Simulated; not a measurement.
**Hf2N2O: a relaxation**

Aim: relax the cell and atoms of Hf2N2O.

Computed with an electronic-structure code (DFT PBEsol, scalar-relativistic, plane waves, PAW, unless a step's input says otherwise).

## (1) The starting structure

It takes space group P2_1/m (No. 11, monoclinic). The conventional cell has a = 4.273 Å, b = 3.437 Å, c = 8.679 Å, α = 90.00°, β = 100.15°, γ = 90.00°. Around Hf (site symmetry m) lie 6 N at 2.11 to 2.44 Å. Hf (site symmetry m) has 3 O at 2.01 to 2.21 Å and 2 N at 2.17 to 2.32 Å as nearest neighbours. N (site symmetry m) is surrounded by 4 Hf at 2.11 to 2.32 Å. Around N (site symmetry m) lie 4 Hf at 2.13 to 2.44 Å. Around O (site symmetry m) lie 3 Hf at 2.01 to 2.21 Å.

As a file:

```
Hf N O
1.0
     4.27312    0.00000    0.00000
     0.00000    3.43708    0.00000
    -1.52890    0.00000    8.54328
Hf N O
4 4 2
Direct
  0.21181 0.75000 0.89380
  0.37471 0.75000 0.32929
  0.62529 0.25000 0.67071
  0.78819 0.25000 0.10620
  0.17164 0.25000 0.75110
  0.28397 0.25000 0.09719
  0.71603 0.75000 0.90281
  0.82836 0.75000 0.24890
  0.68774 0.75000 0.56092
  0.31226 0.25000 0.43908
```

The structure comes from the Materials Project (structure only).

## (2) A first look at the start

input.yaml

```yaml
crystal:
  lattice:
    - [4.273118, 0.0, 0.0]
    - [0.0, 3.437084, 0.0]
    - [-1.528903, 0.0, 8.543279]
  atoms:
    - { symbol: Hf, position: [0.211813, 0.75, 0.893803] }
    - { symbol: Hf, position: [0.374712, 0.75, 0.32929] }
    - { symbol: Hf, position: [0.625288, 0.25, 0.67071] }
    - { symbol: Hf, position: [0.788187, 0.25, 0.106197] }
    - { symbol: "N", position: [0.171644, 0.25, 0.7511] }
    - { symbol: "N", position: [0.283972, 0.25, 0.097189] }
    - { symbol: "N", position: [0.716028, 0.75, 0.902811] }
    - { symbol: "N", position: [0.828356, 0.75, 0.2489] }
    - { symbol: O, position: [0.68774, 0.75, 0.560924] }
    - { symbol: O, position: [0.31226, 0.25, 0.439076] }
basis:
  ecutwfc: 420
kpoints:
  mp_grid: { grid: [4, 6, 2] }
hamiltonian:
  xc: pbesol
scf:
  occupations: { method: gaussian, width: 0.1 }
output:
  forces: true
  stress: true
  eigenvalues: true
```

Command:

```console
$ dft run input.yaml --threads 2 --pin off --max-ram 5120MiB --backend cpu --events-out ev --progress --plain --runs-dir out
```

Standard output, shortened:

```text
Warning: RAYON_NUM_THREADS=2 ignored (pool sized by the plan → 2); use --threads N
[...]
Pseudopotentials: kind: paw
Pseudopotential: Hf, paw, valence charge 26, recommended cutoff 420 eV (normal), Hf.paw
Pseudopotential: N, paw, valence charge 5, recommended cutoff 420 eV (normal), N.paw
Pseudopotential: O, paw, valence charge 6, recommended cutoff 420 eV (normal), O.paw
Functional definition: PBEsol
[...]
Crystal: 10 atoms, lattice volume = 125.476 Å³
Basis set: ecut = 420 eV, 2467 PW (Γ), exchange–correlation on 60×48×120 points (8 copies of the dense FFT grid, shifted against one another)
Bands: 82, of which v1, the nominal top of the filled ones, is band 68 counted from 1 (67 counted from 0)
Symmetry: 4 space group operations
Space group: P21/m (ITA 11), of the structure as read, at distance tolerance 5.0e-5 Å
k-points: 24 of 48
[...]
SCF iter   1: F=—  HF=-65044.622074 eV  |F-HF|=—  |Δ(HF+E_count)|=         —  Δρ=1.51e-2  dr2=3.74e-1  ethr=1.77e-3  ⟨swp⟩=4.9  Hψ=6246  notcnv=0  defer=21
[...]
SCF iter   9: F=-65044.537571 eV  HF=-65044.537571 eV  |F-HF|=2.56e-8  |Δ(HF+E_count)|=   5.22e-7  Δρ=5.73e-6  dr2=5.58e-8  ethr=7.35e-11  ⟨swp⟩=10.5  Hψ=8793  notcnv=0
[...]
SCF converged after 9 iterations
Free energy (F): -65044.537571 eV
[...]
E sigma→0 (E₀):  -65044.537571 eV
Fermi energy:    16.493010 eV
[...]
--- Forces (eV/Å), atoms counted from 1 ---
  atom   1  Hf    -0.01102748    -0.00000000    -0.06889749
  atom   2  Hf     0.04517821     0.00000000     0.01922142
  atom   3  Hf    -0.04517821    -0.00000000    -0.01922142
  atom   4  Hf     0.01102748     0.00000000     0.06889749
  atom   5  N     -0.04926578     0.00000000     0.07811745
  atom   6  N     -0.03435715    -0.00000000    -0.09320477
  atom   7  N      0.03435715     0.00000000     0.09320477
  atom   8  N      0.04926578    -0.00000000    -0.07811745
[...]
--- Stress (GPa, compression-positive) ---
       -5.108030      -0.000000      -0.219146
       -0.000000      -5.894794      -0.000000
       -0.219145      -0.000000      -4.874456
  P = ⅓ Tr σ = -5.2924 GPa (-52.924 kbar)
--- Band table (eV; the first three rows and the last of 24) ---
[...]
```

It took 9.7 s on 2 threads of Intel Xeon Platinum 8488C (Sapphire Rapids), shared host; peak memory 0.57 GiB.

From the probe: pressure -5.3 GPa, largest force 0.17 eV/Å, gap on this mesh 1.15 eV. By this gap the next run takes a mesh of 6×8×4 and a smearing of 0.02 eV.

## (3) The relaxation

Edit input.yaml of step 2 so:

```diff
@@ -19,3 +19,3 @@
 kpoints:
-  mp_grid: { grid: [4, 6, 2] }
+  mp_grid: { grid: [6, 8, 4] }
 hamiltonian:
@@ -23,3 +23,3 @@
 scf:
-  occupations: { method: gaussian, width: 0.1 }
+  occupations: { method: gaussian, width: 0.02 }
 output:
@@ -28 +28,10 @@
   eigenvalues: true
+  write_density: true
+  write_potential: true
+  elf: true
+  volumetric_format: npy
+relax:
+  adjacent_minimum: "off"
+  f_tol: 0.005
+  max_steps: 80
+  cell: { stress_tol: 0.05 }
```

Command:

```console
$ dft run input.yaml --threads 2 --pin off --max-ram 5120MiB --backend cpu --events-out ev --progress --plain --runs-dir out
```

Standard output:

```text
Warning: RAYON_NUM_THREADS=2 ignored (pool sized by the plan → 2); use --threads N
Engine: dft, x86_64-unknown-linux-gnu
[... 5 set-up lines as earlier in the session ...]
  exchange = pbesol_x
  correlation = pbesol_c
Crystal: 10 atoms, lattice volume = 125.476 Å³
Basis set: ecut = 420 eV, 2467 PW (Γ), exchange–correlation on 60×48×120 points (8 copies of the dense FFT grid, shifted against one another)
Bands: 82, of which v1, the nominal top of the filled ones, is band 68 counted from 1 (67 counted from 0)
[... 2 set-up lines as earlier in the session ...]
k-points: 70 of 192
Non-local potential: Hf, projectors of the file, l = 0: 3, l = 1: 2, l = 2: 2, l = 3: 3
Non-local potential: N, projectors of the file, l = 0: 2, l = 1: 2, l = 2: 1
Non-local potential: O, projectors of the file, l = 0: 2, l = 1: 2, l = 2: 1
PAW form: soft (Blöchl's): semilocal exchange-correlation on the pseudo side does not see the compensation charge
PAW frozen core: Hf, regenerated for the run's functional, and the local potential with it (the file was generated under x = pbe(κ = 0.804, μ = 0.2195149727645171), c = pbe(β = 0.06672455060314922))
PAW frozen core: N, regenerated for the run's functional, and the local potential with it (the file was generated under x = pbe(κ = 0.804, μ = 0.2195149727645171), c = pbe(β = 0.06672455060314922))
PAW frozen core: O, regenerated for the run's functional, and the local potential with it (the file was generated under x = pbe(κ = 0.804, μ = 0.2195149727645171), c = pbe(β = 0.06672455060314922))
PAW one-centre angular grid: Hf, 590 points (default); XC on 64 Gauss nodes
PAW one-centre angular grid: N, 110 points (default); XC on 64 Gauss nodes
PAW one-centre angular grid: O, 110 points (default); XC on 64 Gauss nodes
Initial density: superposition of atomic densities (neutral atoms: chi_scale 0, normalization atom), corrected by the library's trained network
Initial wavefunctions: pseudopotential atomic-orbital guess
Functional: x = pbesol(κ = 0.804, μ = 0.12345679012345678), c = pbesol(β = 0.046)
SCF iter   1: F=—  HF=-65044.628247 eV  |F-HF|=—  |Δ(HF+E_count)|=         —  Δρ=1.51e-2  dr2=3.77e-1  ethr=1.77e-3  ⟨swp⟩=5.4  Hψ=18005  notcnv=0  defer=155
preconditioner: auto → Resta (q_TF=auto, 2.765 Å⁻¹)  ε∞=5.6  [insulator: Δε(μ)=0.843 eV  Ē_g=17.476 eV  σ=0.020 eV  W_gap=1.00  n_scr=44 (ndim 8)  ℏωp=37.5 eV  f_vac=0.065  D(μ)=0.00/eV (n_scr^D=0)  ε∞_Penn≈5.6]
SCF iter   2: F=—  HF=-65044.547785 eV  |F-HF|=—  |Δ(HF+E_count)|=   8.05e-2  Δρ=3.04e-3  dr2=2.33e-2  ethr=2.77e-4  ⟨swp⟩=2.0  Hψ=9487  notcnv=0  defer=488
SCF iter   3: F=—  HF=-65044.544306 eV  |F-HF|=—  |Δ(HF+E_count)|=   3.48e-3  Δρ=1.66e-3  dr2=6.73e-3  ethr=1.71e-5  ⟨swp⟩=2.1  Hψ=7531  notcnv=0  defer=488
SCF iter   4: F=—  HF=-65044.543335 eV  |F-HF|=—  |Δ(HF+E_count)|=   9.71e-4  Δρ=6.49e-4  dr2=6.75e-4  ethr=4.95e-6  ⟨swp⟩=2.8  Hψ=10166  notcnv=0  defer=488
SCF iter   5: F=—  HF=-65044.543070 eV  |F-HF|=—  |Δ(HF+E_count)|=   2.66e-4  Δρ=2.97e-4  dr2=1.50e-4  ethr=4.96e-7  ⟨swp⟩=2.0  Hψ=9866  notcnv=0  defer=488
SCF iter   6: F=—  HF=-65044.543056 eV  |F-HF|=—  |Δ(HF+E_count)|=   1.30e-5  Δρ=1.05e-4  dr2=2.14e-5  ethr=1.10e-7  ⟨swp⟩=2.0  Hψ=8694  notcnv=0  defer=488
SCF iter   7: F=—  HF=-65044.543121 eV  |F-HF|=—  |Δ(HF+E_count)|=   6.43e-5  Δρ=6.29e-5  dr2=6.63e-6  ethr=1.57e-8  ⟨swp⟩=2.0  Hψ=9823  notcnv=0  defer=488
SCF iter   8: F=—  HF=-65044.543122 eV  |F-HF|=—  |Δ(HF+E_count)|=   1.51e-6  Δρ=2.00e-5  dr2=6.74e-7  ethr=4.88e-9  ⟨swp⟩=2.0  Hψ=8759  notcnv=0  defer=488
SCF iter   9: F=-65044.543123 eV  HF=-65044.543123 eV  |F-HF|=1.69e-8  |Δ(HF+E_count)|=   5.17e-7  Δρ=6.00e-6  dr2=6.09e-8  ethr=7.35e-11  ⟨swp⟩=13.2  Hψ=48137  notcnv=0
SCF 1 converged in 9 iterations: F = -65044.543123 eV  dr2 = 6.09e-8
relax step   1: F+E_penalty+E_count = -65044.54312280 eV  Δ(F+E_penalty+E_count) = +0.000e0 eV  max|allowed force component| = 1.603e-1 eV/Å  Δτ_max = 0.0000 Å  P = -5.278 GPa  Ω = 125.476 Å³  (9 SCF iters, dr2 threshold 1.00e-7 eV, accepted)
[... from here on, the SCF cycles and remarks between the steps are left out ...]
relax step   2: F+E_penalty+E_count = -65044.58661094 eV  Δ(F+E_penalty+E_count) = -4.349e-2 eV  max|allowed force component| = 3.958e-1 eV/Å  Δτ_max = 0.0359 Å  P = +3.223 GPa  Ω = 120.296 Å³  energy of the carried Pulay correction = +1.925e-2 eV  (8 SCF iters, dr2 threshold 1.00e-6 eV, accepted)
relax step   3: F+E_penalty+E_count = -65044.60859000 eV  Δ(F+E_penalty+E_count) = -2.198e-2 eV  max|allowed force component| = 6.851e-2 eV/Å  Δτ_max = 0.0216 Å  P = +0.081 GPa  Ω = 122.301 Å³  energy of the carried Pulay correction = +1.170e-2 eV  (8 SCF iters, dr2 threshold 1.00e-6 eV, accepted)
relax step   4: F+E_penalty+E_count = -65044.60941863 eV  Δ(F+E_penalty+E_count) = -8.286e-4 eV  max|allowed force component| = 3.683e-2 eV/Å  Δτ_max = 0.0074 Å  P = -0.233 GPa  Ω = 122.422 Å³  energy of the carried Pulay correction = +1.125e-2 eV  (5 SCF iters, dr2 threshold 1.00e-6 eV, accepted)
relax step   5: F+E_penalty+E_count = -65044.61063370 eV  Δ(F+E_penalty+E_count) = -1.215e-3 eV  max|allowed force component| = 2.140e-2 eV/Å  Δτ_max = 0.0025 Å  P = -0.015 GPa  Ω = 122.293 Å³  energy of the carried Pulay correction = +1.173e-2 eV  (4 SCF iters, dr2 threshold 7.97e-7 eV, accepted)
relax step   6: F+E_penalty+E_count = -65044.61085998 eV  Δ(F+E_penalty+E_count) = -2.263e-4 eV  max|allowed force component| = 2.522e-2 eV/Å  Δτ_max = 0.0055 Å  P = -0.008 GPa  Ω = 122.264 Å³  energy of the carried Pulay correction = +1.184e-2 eV  (5 SCF iters, dr2 threshold 5.51e-8 eV, accepted)
relax step   7: F+E_penalty+E_count = -65044.61104936 eV  Δ(F+E_penalty+E_count) = -1.894e-4 eV  max|allowed force component| = 6.052e-3 eV/Å  Δτ_max = 0.0017 Å  P = +0.024 GPa  Ω = 122.236 Å³  energy of the carried Pulay correction = +1.194e-2 eV  (5 SCF iters, dr2 threshold 4.99e-8 eV, accepted)
relax step   8: F+E_penalty+E_count = -65044.61100744 eV  Δ(F+E_penalty+E_count) = +4.192e-5 eV  max|allowed force component| = 3.281e-3 eV/Å  Δτ_max = 0.0015 Å  P = -0.013 GPa  Ω = 122.250 Å³  energy of the carried Pulay correction = +1.189e-2 eV  (7 SCF iters, dr2 threshold 2.29e-9 eV, accepted)
relax step   9: F+E_penalty+E_count = -65044.60102114 eV  Δ(F+E_penalty+E_count) = +9.986e-3 eV  max|allowed force component| = 3.201e-3 eV/Å  Δτ_max = 0.0000 Å  P = -0.148 GPa  Ω = 122.250 Å³  stress off target by 1.96e-1 GPa  SCF on the basis re-selected at this cell (its energy is not comparable with the rows above)  (7 SCF iters)
relax step  10: F+E_penalty+E_count = -65044.60145404 eV  Δ(F+E_penalty+E_count) = -4.329e-4 eV  max|allowed force component| = 1.245e-2 eV/Å  Δτ_max = 0.0013 Å  P = -0.029 GPa  Ω = 122.141 Å³  energy of the carried Pulay correction = +3.747e-4 eV  (5 SCF iters, dr2 threshold 9.64e-8 eV, accepted)
relax step  11: F+E_penalty+E_count = -65044.60153237 eV  Δ(F+E_penalty+E_count) = -7.833e-5 eV  max|allowed force component| = 2.792e-3 eV/Å  Δτ_max = 0.0009 Å  P = +0.021 GPa  Ω = 122.125 Å³  energy of the carried Pulay correction = +4.412e-4 eV  (6 SCF iters, dr2 threshold 9.68e-9 eV, accepted)
relax step  12: F+E_penalty+E_count = -65044.60107760 eV  Δ(F+E_penalty+E_count) = +4.548e-4 eV  max|allowed force component| = 2.773e-3 eV/Å  Δτ_max = 0.0000 Å  P = +0.018 GPa  Ω = 122.125 Å³  stress off target by 3.28e-2 GPa  SCF on the basis re-selected at this cell (its energy is not comparable with the rows above)  (5 SCF iters)
basis re-selected at this cell: Δ(F+E_penalty+E_count) = +4.548e-4 eV, ΔP = -0.003 GPa vs the last step (what re-selecting the basis moved, of the pressure what is left beyond the Pulay correction that the steps carried, after the strain that the cell walked since its last selection, with what the two solves' SCF thresholds leave and, on support functions, any second-order correction that the steps lacked; it is no measure of the basis error at this ecutwfc). This SCF's stress stands 3.28e-2 GPa from its target on what of the cell is left free (relax.cell.stress_tol is 5.00e-2 GPa) and its largest allowed force component is 2.77e-3 eV/Å (relax.f_tol is 5.00e-3 eV/Å): within both
SCF converged after 5 iterations
Free energy (F): -65044.601078 eV
Harris-Foulkes:  -65044.601078 eV  (|F-HF|=1.46e-11)
Internal energy: -65044.601078 eV  (E = F + TS)
E sigma→0 (E₀):  -65044.601078 eV
Fermi energy:    16.950790 eV
--- Per-component energies (eV) ---
  E_band       = 138.651077
  E_kinetic    = 2563.233623
  E_local      = -23526.316770  (includes V_loc(G=0)·N_el)
  E_nonlocal   = -4669.680494
  E_hartree    = 10899.302456
  E_xc         = -1576.536337
  E_vxc        = -1557.575914  (∫ρ·V_xc dr)
  E_paw        = -28024.399569  (= ΣΔE_a)
  E_vpaw       = 5530.381140  (= ΣTr[D̂ρ^β])
  E_aug_tail   = 0.005312  (compensation charges beyond the density's cutoff)
  E_ewald      = -20715.396636
  E_core_change = 5.187337  (= ΣΔE_core)
  E_smearing   = -0.000000  (= −TS)
  E_closure    = 0.000000  (closes the sum)
  Σ components = -65044.601078   (vs F -65044.601078, Δ=0.00e0)
--- Forces (eV/Å), atoms counted from 1 ---
  atom   1  Hf    -0.00008162     0.00000000     0.00277332
  atom   2  Hf    -0.00117155     0.00000000    -0.00196029
  atom   3  Hf     0.00117155     0.00000000     0.00196029
  atom   4  Hf     0.00008162     0.00000000    -0.00277332
  atom   5  N     -0.00054298     0.00000000    -0.00235943
  atom   6  N      0.00024288     0.00000000     0.00052968
  atom   7  N     -0.00024288     0.00000000    -0.00052968
  atom   8  N      0.00054298     0.00000000     0.00235943
  atom   9  O     -0.00074055     0.00000000    -0.00008426
  atom  10  O      0.00074055     0.00000000     0.00008426
  max |Σ_I F_I| component: 4.20e-19 eV/Å
--- Stress (GPa, compression-positive) ---
        0.032813       0.000000      -0.000815
        0.000000       0.015978       0.000000
       -0.000815       0.000000       0.005971
  P = ⅓ Tr σ = 0.0183 GPa (0.183 kbar)
--- Band table (eV; the first three rows and the last of 70) ---
  k-point 0: bands = ["-44.7837", "-44.7724", "-44.3488", "-44.3177", "-13.8545", "-13.5763", "-13.5299", "-13.4993", "-13.4668", "-13.4646", "-13.3057", "-13.2367", "-13.1069", "-13.0357", "-13.0133", "-12.8932", "-1.7970", "-1.0533", "1.9975", "2.9523", "3.2643", "3.7322", "5.3049", "5.3102", "5.3137", "5.3149", "5.3269", "5.3353", "5.3400", "5.3439", "5.3488", "5.3717", "5.3722", "5.3855", "5.3927", "5.4401", "5.7308", "5.7422", "5.7473", "5.7557", "5.7633", "5.7642", "5.7646", "5.7765", "5.7928", "5.7997", "5.8061", "5.8268", "5.8361", "5.9290", "11.0416", "11.3248", "11.5184", "12.2877", "12.3232", "12.9053", "12.9135", "13.3545", "13.4316", "13.6746", "13.7447", "14.3529", "14.6364", "14.8861", "15.3785", "15.9589", "16.0763", "16.4159", "18.5199", "18.9941", "19.6544", "19.8878", "20.1065", "20.7455", "21.2827", "21.4345", "21.8063", "22.1270", "22.1893", "22.6599", "23.2010", "23.9934"]
[... 3 lines left out ...]
--- Relaxed structure (10 steps of the walk, 10 accepted, 2 SCFs on fresh bases) ---
  F+E_penalty+E_count = -65044.60107760 eV   max|allowed force component| = 2.773e-3 eV/Å   (the final SCF, on the basis selected at the relaxed cell)
  cell:  # Å, volume = 122.1255 Å³
    - [4.2584320493871255, -3.5906865034120924e-18, -0.01617101439877107]
    - [-2.888169980303298e-18, 3.4022696591923616, -1.017752242753418e-17]
    - [-1.5559792693124417, -2.4012704338848317e-17, 8.435135393687405]
  atoms:
    - { symbol: Hf, position: [0.20985796867644924, 0.7499999999999999, 0.894034509555651] }
    - { symbol: Hf, position: [0.37900875290608393, 0.7499999999999999, 0.3280208706372168] }
    - { symbol: Hf, position: [0.6209912470939161, 0.24999999999999997, 0.6719791293627834] }
    - { symbol: Hf, position: [0.7901420313235507, 0.24999999999999997, 0.105965490444349] }
    - { symbol: N, position: [0.16659344278560784, 0.24999999999999997, 0.7503500811282514] }
    - { symbol: N, position: [0.28564699820419914, 0.24999999999999997, 0.09760066138869232] }
    - { symbol: N, position: [0.7143530017958009, 0.7499999999999999, 0.9023993386113079] }
    - { symbol: N, position: [0.833406557214392, 0.7499999999999999, 0.24964991887174873] }
    - { symbol: O, position: [0.6883138632743786, 0.7499999999999999, 0.5609975552047318] }
    - { symbol: O, position: [0.3116861367256213, 0.24999999999999997, 0.4390024447952682] }
```

Run time: 5.4 min. Hardware: 2 threads of Intel Xeon Platinum 8488C (Sapphire Rapids), shared host; peak memory 0.85 GiB.

The steps of the relaxation:

```csv
step,E - E(step 1) (eV/cell),largest force component (eV/Å),pressure (GPa),volume (Å³)
1,0.0000,0.1603,-5.28,125.48
2,-0.0435,0.3958,3.22,120.30
3,-0.0655,0.0685,0.08,122.30
4,-0.0663,0.0368,-0.23,122.42
5,-0.0675,0.0214,-0.01,122.29
6,-0.0677,0.0252,-0.01,122.26
7,-0.0679,0.0061,0.02,122.24
8,-0.0679,0.0033,-0.01,122.25
9,-0.0579,0.0032,-0.15,122.25
10,-0.0583,0.0124,-0.03,122.14
11,-0.0584,0.0028,0.02,122.13
12,-0.0580,0.0028,0.02,122.13
```

Step 1 is the start. Steps 9, 12 each repeat the geometry before them on a plane-wave basis chosen anew, so the energy can jump there without any move.

|  | before | after | change |
| --- | --- | --- | --- |
| a (Å) | 4.273 | 4.258 | -0.3 % |
| b (Å) | 3.437 | 3.402 | -1.0 % |
| c (Å) | 8.679 | 8.577 | -1.2 % |
| β (°) | 100.15 | 100.67 | +0.5 % |
| volume (Å³/atom) | 12.55 | 12.21 | -2.7 % |
| shortest distance (Å) | 2.006 | 1.996 | -0.5 % |
| space group (0.01 Å) | P2_1/m | P2_1/m | same |

Forces and stress were held to the start's 4 operations: a distortion of lower symmetry was not tested.

Density in a lattice plane of the grid's cell (edges 4.26 and 8.58 Å, at 0.250 of the third edge), which holds Hf and N and O.

Ten even steps from ' ' (0.02 e/Å³) to '@' (28.26 e/Å³):
```
                        
                        
                        
                        
  ......      ....      
            ::##%%--    
            --@@%%::    
            ..::..      
                        
        ..              
      ..::..            
      ....              
                        
                        
                        
                        
                ..++**::
      ....      --@@@@--
                ::==--  
                        
```
Columns run along the first of these edges and rows up along the second, over one cell in 12 and 20 even steps from the bottom left corner. Atoms in the plane (fractional): Hf at (0.62, 0.67), Hf at (0.79, 0.11), N at (0.17, 0.75), N at (0.29, 0.10), O at (0.31, 0.44).

ELF in the same plane.

Ten even steps from ' ' (0.01) to '@' (0.85):
```
..::::::::....          
..::----::............  
==##%%%%##==..        ..
%%@@##%%%%++........  --
@@**..**%%----##%%##::==
@@@@%%@@**--%%@@@@@@==--
##@@@@##::++@@@@@@@@==::
::--::..  ::##@@%%++..  
    ..==++==::::..      
  --%%@@@@@@##::        
..##@@##==%%%%==..      
..##@@%%##@@%%==        
  --##%%%%**==..        
    ..::::....          
    ..::::::::..        
....**%%%%%%++..::++**==
----@@%%%%@@**::##@@@@@@
--**@@::--@@++==@@@@@@@@
..%%@@##%%@@----%%@@@@**
..**%%%%%%**....--==--..
```
Columns run along the first of these edges and rows up along the second, over one cell in 12 and 20 even steps from the bottom left corner. Atoms in the plane (fractional): Hf at (0.62, 0.67), Hf at (0.79, 0.11), N at (0.17, 0.75), N at (0.29, 0.10), O at (0.31, 0.44).

Both are smooth fields of the valence electrons: close to the nuclei they are not physical.

The highest ELF values outside the cores: 0.84 in the shell around N, 0.6 Å from N; 0.84 in the shell around O, 0.6 Å from O; 0.83 beside N, off the lines to its neighbours, 0.7 Å from N.

## (4) Summary of results

| quantity | value |
| --- | --- |
| relaxed cell | a = 4.258 Å, b = 3.402 Å, c = 8.577 Å, α = 90.00°, β = 100.67°, γ = 90.00° |
| space group (0.01 Å) | P2_1/m (No. 11) |
| volume | 12.21 Å³/atom |
| formation energy (elements from runs with the same settings, not shown) | -2.20 eV/atom |
| gap on the mesh | 1.07 eV |

In words: The cell shrank by 2.7 % in volume on relaxing. Spin-orbit coupling is left out, which matters for the bands of Hf.

These are semilocal Kohn-Sham gaps, which aren't the measured quantity. Such gaps usually fall short of the measured ones.
